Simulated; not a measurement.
## VPt2: constraining the magnetisation

System: VPt2, an experimental structure (space group Immm); the cell holds 3 atoms. Source: COD entry 1538092; the sample's temperature and pressure aren't taken into account, and it need not be the stable phase.

```yaml
crystal:
  lattice:
    - [-1.36500, 1.90000, 4.16150]
    - [1.36500, -1.90000, 4.16150]
    - [1.36500, 1.90000, -4.16150]
  atoms:
    - { symbol: Pt, position: [0.34100, 0.34100, 0.00000] }
    - { symbol: Pt, position: [0.65900, 0.65900, 0.00000] }
    - { symbol: V, position: [0.00000, 0.00000, 0.00000] }
```

Numbers behind element symbols give the atom's place in this list.

These are results of DFT, PBE, PAW, plane waves, scalar-relativistic, not measurements.

| Setting | Value |
| --- | --- |
| Plane-wave cutoff | 420 eV |
| k-point mesh | 8×10×12 (Γ-centred) |
| Occupations | Gaussian smearing, 0.1 eV |
| Valence electrons | 49 |

Site moments are integrals over atomic spheres and don't add up to the total.

The mesh has less symmetry than the lattice, which lowers the symmetry of the run.

Each run fixes N↑ − N↓ and starts with that moment spread in parallel over the V atoms; no search for lower states follows. F is the free energy per cell, and F(lowest) that of the lowest run, the runs with a free moment included. Each row is one local solution, which need not be the lowest state at that M. The run at M = 0 starts without moments and gives the spin-unpolarised solution. The cell holds one magnetic atom, so only parallel order fits; orders in a larger cell may lie lower.

The run at M = 0.60 μB took 37 s on 2 threads of Arm Neoverse V2, with other jobs on the host, peak memory 0.98 GiB.

```tsv
fixed M (μB/cell)	F − F(lowest) (meV/cell)	moments of V3 (μB)
0.00	0	0.00
0.15	?	?
0.30	9	0.23
0.45	21	0.35
0.60	40	0.46
0.75	?	?
0.90	92	0.70
1.05	125	0.82
1.20	162	0.93
```

Problem. Fill in the row for M = 0.15 μB.

Solution. 2 meV; moments V3 0.12 μB.

Problem. Fill in the row for M = 0.75 μB.

Solution. 64 meV; moments V3 0.58 μB.

With the constraint released: “usual moment scaled by 0.1, free total moment [V3 0.20 μB]” ends at 0.00 μB, 0 meV; “usual moment, free total moment [V3 2.00 μB]” ends at 0.00 μB, 0 meV.
